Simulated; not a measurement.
Crystal: TiSi.

```xyz
2
Lattice="3.7989 0.0000 0.0000 0.0000 1.8067 2.1395 0.0000 -1.8067 2.1395" Properties=species:S:1:pos:R:3 pbc="T T T"
Ti    0.0000    0.0000    0.1919
Si    1.8995    0.0000    2.3819
```

The cell comes from a database or a generator and needn't be the stable form of this composition.

Base run:

```yaml
Program: an electronic-structure code
Functional: RPBE
Potentials_or_basis: built-in PAW
Cutoff: "420 eV (not typed: the program's choice for these potentials)"
k_mesh: 7 × 10 × 10
Occupations: fermi-dirac, width 0.05 eV
Spin: no spin polarisation
```

Its results: band gap on the k mesh none (metal or under the smearing width); pressure 2.7 GPa; largest force 0.049 eV/Å.

**Question.** The run is repeated on the same cell with these changes: functional from RPBE to PBE. What comes out?

**Answer.** Band gap on the k mesh none (metal or under the smearing width); pressure -0.1 GPa; largest force 0.045 eV/Å.

PBE binds more tightly than RPBE, so the same cell stands under less pressure.

Caveats: the PAW data sets come from PBE, with cores solved anew for the run's functional, which leaves a small shift of forces and pressure (some runs).

Wall-clock times with 2 atoms in the input: PBE band structure, 5.5 s; RPBE band structure, 5.5 s. They ran on 2 threads of Arm Neoverse V1. Launch command: `dft run input.yaml --threads 2 --pin off --max-ram 5632MiB --backend cpu --events-out ev --progress --plain --runs-dir out`. This isn't a like-for-like benchmark. The hosts were shared, and the program was a development build.
